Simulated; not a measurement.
# CsCdF3: varying the input, part 2 of 2

Aim: change settings of a sound input for CsCdF3 at random, sound and unsound, see how each run ends, and step back from each failure until it runs.

DFT PBE, scalar-relativistic, plane waves, PAW for the reference; the trials change it, as their inputs show. The steps go on from the part before.

These settings were drawn at random to show what each does; none of the numbers is a converged property of the crystal.

The input of step 2, to which the differences refer:

```yaml
crystal:
  lattice:
    - [4.48681068, 0.0, 0.0]
    - [0.0, 4.48681068, 0.0]
    - [0.0, 0.0, 4.48681068]
  atoms:
    - { symbol: Cs, position: [0.0, 0.0, 0.0] }
    - { symbol: Cd, position: [0.5, 0.5, 0.5] }
    - { symbol: F, position: [0.0, 0.5, 0.5] }
    - { symbol: F, position: [0.5, 0.0, 0.5] }
    - { symbol: F, position: [0.5, 0.5, 0.0] }
basis:
  ecutwfc: 420
kpoints:
  mp_grid: { grid: [4, 4, 4] }
hamiltonian:
  xc: pbe
scf:
  occupations: { method: gaussian, width: 0.1 }
output:
  forces: true
  stress: true
  eigenvalues: true
```

## Step 8: Trial 4

Changes to input.yaml since step 2:

```diff
@@ -13,2 +13,3 @@
   ecutwfc: 420
+  ecutrho_ratio: 2
 kpoints:
@@ -16,5 +17,6 @@
 hamiltonian:
-  xc: pbe
+  xc: pw92
 scf:
   occupations: { method: gaussian, width: 0.1 }
+  max_iter: 97
 output:
```

Command:

```
$ dft run input.yaml --threads 1 --pin off --max-ram 1331MiB --backend cpu --events-out ev --progress --plain --runs-dir out
```

Log (excerpt; [...] marks lines left out):

```text
Warning: basis.ecutrho_ratio = 2 (ecutrho = 840 eV) is below the records' recommended 1680 eV
settings of this run that can trade accuracy for cost: basis.ecutrho_ratio < 4. Do not mix this run's numbers with those of runs without the same settings; the input reference describes each key
Warning: RAYON_NUM_THREADS=1 ignored (pool sized by the plan → 1); use --threads N
[...]
Pseudopotentials: kind: paw
Pseudopotential: Cs, paw, valence charge 9, recommended cutoff 420 eV (normal), Cs.paw
Pseudopotential: Cd, paw, valence charge 20, recommended cutoff 420 eV (normal), Cd.paw
Pseudopotential: F, paw, valence charge 7, recommended cutoff 420 eV (normal), F.paw
Functional definition: SPW92
[...]
Crystal: 5 atoms, lattice volume = 90.326 Å³
Basis set: ecut = 420 eV, 1791 PW (Γ)
Bands: 30, of which v1, the nominal top of the filled ones, is band 25 counted from 1 (24 counted from 0)
Symmetry: 48 space group operations
[...]
SCF iter   7: F=-16007.943708 eV  HF=-16007.943708 eV  |F-HF|=9.03e-9  |Δ(HF+E_count)|=   1.24e-7  Δρ=5.17e-6  dr2=2.52e-8  ethr=2.00e-10  ⟨swp⟩=5.7  Hψ=1259  notcnv=0
[...]
SCF converged after 7 iterations
Free energy (F): -16007.943708 eV
[...]
E sigma→0 (E₀):  -16007.943708 eV
Fermi energy:    5.933776 eV
[...]
--- Forces (eV/Å), atoms counted from 1 ---
  atom   1  Cs    -0.00000000    -0.00000000    -0.00000000
  atom   2  Cd     0.00000000    -0.00000000    -0.00000000
  atom   3  F     -0.00000000     0.00000000     0.00000000
  atom   4  F     -0.00000000     0.00000000     0.00000000
  atom   5  F     -0.00000000    -0.00000000    -0.00000000
[...]
--- Stress (GPa, compression-positive) ---
       -4.199835       0.000000       0.000000
       -0.000000      -4.199835       0.000000
        0.000000       0.000000      -4.199835
  P = ⅓ Tr σ = -4.1998 GPa (-41.998 kbar)
--- Band table (eV; the first three rows and the last of 10) ---
[...]
settings of this run that can trade accuracy for cost: basis.ecutrho_ratio < 4. Do not mix this run's numbers with those of runs without the same settings; the input reference describes each key
```

Run time: 5.8 s. Hardware: 1 thread of an x86-64 CPU, shared host; peak memory 0.35 GiB.

The run converges in 7 SCF iterations on 10 irreducible k-points: pressure -4.20 GPa, gap between the k-points 3.06 eV. It warns that the density cutoff lies under the recommended one.

## Step 9: Trial 5

input.yaml

```yaml
crystal:
  lattice:
    - [0.0, 4.48681068, 0.0]
    - [4.48681068, 0.0, 0.0]
    - [0.0, 0.0, 4.48681068]
  atoms:
    - { symbol: Cs, position: [0.0, 0.0, 0.0] }
    - { symbol: Cd, position: [0.5, 0.5, 0.5] }
    - { symbol: F, position: [0.5, 0.0, 0.5] }
    - { symbol: F, position: [0.0, 0.5, 0.5] }
    - { symbol: F, position: [0.5, 0.5, 0.0] }
basis:
  ecutwfc: 390
kpoints:
  mp_grid: { grid: [4, 4, 4] }
hamiltonian:
  xc: pbe
  hubbard: { sites: [{ species: Cd, l: d, u: 7.6, j: 0.72 }] }
scf:
  occupations: { method: gaussian, width: 0.1 }
  n_extra_bands: 8
  max_iter: 64
output:
  forces: true
  stress: true
  eigenvalues: true
```

Command:

```
$ dft run input.yaml --threads 1 --pin off --max-ram 1331MiB --backend cpu --events-out ev --progress --plain --runs-dir out
```

Log (excerpt; [...] marks lines left out):

```text
Warning: basis.ecutwfc = 390 eV is below the records' recommended 420 eV, and the density's cutoff is lower with it unless basis.ecutrho_ratio is high enough to keep the records' density cutoff: compare with a run at a higher cutoff
Warning: RAYON_NUM_THREADS=1 ignored (pool sized by the plan → 1); use --threads N
Cs: projections on atomic orbitals take those of the free atom [Kr 4d10] 5s2 5p6 6s1, of charge +0.00 (hamiltonian.pseudopotentials.projection_atoms); the dataset's partial waves leave at most 8.5e-6 of an orbital's norm unspanned inside its sphere
Cd: projections on atomic orbitals take those of the free atom [Ar 3d10] 4s2 4p6 4d10 5s2, of charge +0.00 (hamiltonian.pseudopotentials.projection_atoms); the dataset's partial waves leave at most 1.3e-5 of an orbital's norm unspanned inside its sphere
[...]
SCF iter   8: F=-16354.104411 eV  HF=-16354.104411 eV  |F-HF|=4.99e-8  |Δ(HF+E_count)|=   1.39e-8  Δρ=6.68e-6  dr2=6.17e-8  ethr=2.00e-10  ⟨swp⟩=10.4  Hψ=1771  notcnv=0
[...]
SCF converged after 8 iterations
Free energy (F): -16354.104411 eV
[...]
E sigma→0 (E₀):  -16354.104411 eV
Fermi energy:    6.247571 eV
[...]
--- DFT+U+J on-site energies (Liechtenstein; fll double counting; per corrected site; eV) ---
  site 1 (l=d): U=7.6000  J=0.7200  Tr N=9.9923  E_int=327.096064  E_dc=327.069636  E_U=0.026429
--- Forces (eV/Å), atoms counted from 1 ---
  atom   1  Cs    -0.00000000     0.00000000     0.00000000
  atom   2  Cd     0.00000000    -0.00000000     0.00000000
  atom   3  F      0.00000000     0.00000000    -0.00000000
  atom   4  F      0.00000000    -0.00000000    -0.00000000
  atom   5  F      0.00000000     0.00000000     0.00000000
[...]
--- Stress (GPa, compression-positive) ---
        2.745173      -0.000000       0.000000
       -0.000000       2.745173       0.000000
        0.000000       0.000000       2.745173
  P = ⅓ Tr σ = 2.7452 GPa (27.452 kbar)
--- Band table (eV; the first three rows and the last of 10) ---
[...]
Occupation matrices written to <dir>
```

It took 8.7 s on 1 thread of an x86-64 CPU, shared host; peak memory 0.37 GiB.

The run converges in 8 SCF iterations on 10 irreducible k-points: pressure 2.75 GPa, gap between the k-points 3.92 eV. It warns that the cutoff lies under the recommended one. Under a U the state reached may not be the lowest.

## Step 10: Trial 6

Changes to input.yaml since step 2:

```diff
@@ -16,5 +16,5 @@
 hamiltonian:
-  xc: pbe
+  xc: revpbe
 scf:
-  occupations: { method: gaussian, width: 0.1 }
+  occupations: { method: tetrahedron }
 output:
```

Command:

```
$ dft run input.yaml --threads 1 --pin off --max-ram 1331MiB --backend cpu --events-out ev --progress --plain --runs-dir out
```

Log (excerpt; [...] marks lines left out):

```text
Warning: output.forces, output.stress, relax.cell or npt_langevin: where a Kohn–Sham band that disperses or a degenerate level is filled in part under the method tetrahedron, the forces or the stress that this run publishes need not agree with its energy (scf.occupations.method in the [...]
Warning: RAYON_NUM_THREADS=1 ignored (pool sized by the plan → 1); use --threads N
band count auto-derived: 31 (N_el = 50.0; filled up to band 25; 30 by the electrons, moments and atoms)
[...]
Pseudopotentials: kind: paw
Pseudopotential: Cs, paw, valence charge 9, recommended cutoff 420 eV (normal), Cs.paw
Pseudopotential: Cd, paw, valence charge 20, recommended cutoff 420 eV (normal), Cd.paw
Pseudopotential: F, paw, valence charge 7, recommended cutoff 420 eV (normal), F.paw
Functional definition: revPBE
[...]
Crystal: 5 atoms, lattice volume = 90.326 Å³
Basis set: ecut = 420 eV, 1791 PW (Γ), exchange–correlation on 60×60×60 points (8 copies of the dense FFT grid, shifted against one another)
[...]
SCF iter   7: F=-16371.270201 eV  HF=-16371.270201 eV  |F-HF|=2.53e-8  |Δ(HF+E_count)|=   1.31e-7  Δρ=2.95e-6  dr2=1.05e-8  ethr=2.00e-10  ⟨swp⟩=5.9  Hψ=1105  notcnv=0
[...]
SCF converged after 7 iterations
Stability not checked: this state was not tested for a lower state beside it, because cold or Methfessel-Paxton smearing, or corrected tetrahedra, fill the levels in a way that the test cannot read (fill_not_monotonic; see scf.lower_state_search)
Free energy (F): -16371.270201 eV
[...]
E sigma→0 (E₀):  -16371.270201 eV
Fermi energy:    4.977826 eV
[...]
--- Forces (eV/Å), atoms counted from 1 ---
  atom   1  Cs    -0.00000000    -0.00000000    -0.00000000
  atom   2  Cd     0.00000000     0.00000000    -0.00000000
  atom   3  F      0.00000000    -0.00000000    -0.00000000
  atom   4  F      0.00000000    -0.00000000     0.00000000
  atom   5  F     -0.00000000    -0.00000000     0.00000000
[...]
--- Stress (GPa, compression-positive) ---
        5.254573      -0.000000       0.000000
       -0.000000       5.254573       0.000000
        0.000000       0.000000       5.254573
  P = ⅓ Tr σ = 5.2546 GPa (52.546 kbar)
--- Band table (eV; the first three rows and the last of 10) ---
[...]
```

It took 4.9 s on 1 thread of an x86-64 CPU, shared host; peak memory 0.35 GiB.

The run converges in 7 SCF iterations on 10 irreducible k-points: pressure 5.25 GPa, gap between the k-points 3.52 eV. It warns that forces and stress under tetrahedra may miss the energy's slope.

## Step 11: Results

This closing draws on all 2 parts.

```
trial                                                                                                                                  keys drawn  first outcome                    set back  last run, energy against the reference (per atom)  its CPU time
    1                                                                   the wavefunction cutoff, the k-points, the density cutoff, the functional      converged                        none                                                n/a           3 s
    2                                                            the wavefunction cutoff, the mixing, the search for lower states, the functional      converged                        none                                                n/a         2.4 s
    3  the dispersion correction, the SCF limits, the k-points, the mixing, the occupations, the task, the functional, the grid and accuracy keys        refused  the functional, the mixing                                                n/a          22 s
    4                                                                                                          the density cutoff, the functional      converged                        none                                                n/a         4.2 s
    5                                                                    the Hubbard term, the band count, the structure, the wavefunction cutoff      converged                        none                                                n/a         7.2 s
    6                                                                                               the k-points, the occupations, the functional      converged                        none                                                n/a         3.8 s
```

Of the 6 drawn inputs in this table 5 converged at once. Energies (at zero smearing) are compared only where functional, U, dispersion, potentials, charge, fields and number of atoms are the reference's. The inputs are trials, many of them unsound on purpose. Their numbers show the effect of the settings and aren't properties of the material.
